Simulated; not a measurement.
# Trial inputs on CaCoO$_{3}$

All trials start from this input:

```yaml
crystal:
  lattice:
    - [3.76349, 0.0, 0.0]
    - [0.0, 3.76349, 0.0]
    - [0.0, 0.0, 3.76349]
  atoms:
    - { symbol: Ca, position: [0.5, 0.5, 0.5] }
    - { symbol: Co, position: [0.0, 0.0, 0.0], spin: 3.0 }
    - { symbol: O, position: [0.5, 0.0, 0.0] }
    - { symbol: O, position: [0.0, 0.5, 0.0] }
    - { symbol: O, position: [0.0, 0.0, 0.5] }
basis:
  ecutwfc: 420
kpoints:
  mp_grid: { grid: [4, 4, 4] }
hamiltonian:
  xc: pbe
scf:
  occupations: { method: gaussian, width: 0.1 }
  lower_state_search: "off"
output:
  forces: true
  stress: true
  eigenvalues: true
  populations: true
magnetization:
  spin_polarized: true
```

Command:

```bash
dft run input.yaml --threads 1 --pin off --max-ram 1331MiB --backend cpu --events-out ev --progress --plain --runs-dir out
```

The run converges in 16 SCF iterations on 10 irreducible k-points: pressure -1.77 GPa, no gap, cell moment 2.20 μB.

The inputs are trials, many of them unsound on purpose. Their numbers show the effect of the settings and aren't properties of the material. Each trial's input is given as a difference from the reference's; energies are extrapolated to zero smearing where there is one, and pressure is positive in compression.

**Question.** Trial 1:

```diff
 crystal:
   atoms:
-    - { symbol: Co, position: [0.0, 0.0, 0.0], spin: 3.0 }
-    - { symbol: O, position: [0.5, 0.0, 0.0] }
-    - { symbol: O, position: [0.0, 0.5, 0.0] }
-    - { symbol: O, position: [0.0, 0.0, 0.5] }
+    - { symbol: Co, position: [0.0, 0.0, 0.0], spin: 1.75 }
+    - { symbol: O, position: [0.5, 0.0, 0.0], spin: 0.15 }
+    - { symbol: O, position: [0.0, 0.5, 0.0], spin: 0.15 }
+    - { symbol: O, position: [0.0, 0.0, 0.5], spin: 0.15 }
 basis:
-  ecutwfc: 420
+  ecutwfc: "30 Ry"
+  ecutrho_ratio: 5
 kpoints:
-  mp_grid: { grid: [4, 4, 4] }
+  mp_grid: { grid: [2, 2, 2] }
 hamiltonian:
+  pseudopotentials: { kind: nc }
 scf:
-  occupations: { method: gaussian, width: 0.1 }
+  occupations: { method: methfessel_paxton, width: 0.078 }
```

What does the program give?

**Answer.** The run converges in 19 SCF iterations on 4 irreducible k-points: pressure 43.21 GPa (unreliable at so low a cutoff), no gap, cell moment 2.83 μB. It warns that the cutoff lies under the recommended one, 1306 eV for these potentials; that the state wasn't tested for a lower one.

**Question.** Trial 2:

```diff
 crystal:
   atoms:
-    - { symbol: Co, position: [0.0, 0.0, 0.0], spin: 3.0 }
-    - { symbol: O, position: [0.5, 0.0, 0.0] }
-    - { symbol: O, position: [0.0, 0.5, 0.0] }
-    - { symbol: O, position: [0.0, 0.0, 0.5] }
+    - { symbol: Co, position: [0.0, 0.0, 0.0], spin: 1.75 }
+    - { symbol: O, position: [0.5, 0.0, 0.0], spin: 0.15 }
+    - { symbol: O, position: [0.0, 0.5, 0.0], spin: 0.15 }
+    - { symbol: O, position: [0.0, 0.0, 0.5], spin: 0.15 }
 scf:
-  occupations: { method: gaussian, width: 0.1 }
+  occupations: { method: fermi_dirac, width: "1000 K" }
```

How does this run end?

**Answer.** The run converges in 16 SCF iterations on 10 irreducible k-points: energy 2.15 meV per atom below the reference, pressure -1.46 GPa, no gap, cell moment 2.26 μB.

Timing: 3 timed runs behind this (PBE single point; inputs of 5 atoms) needed 4 to 8.7 s of wall time each, on one thread (processor not recorded). The program was a development build.
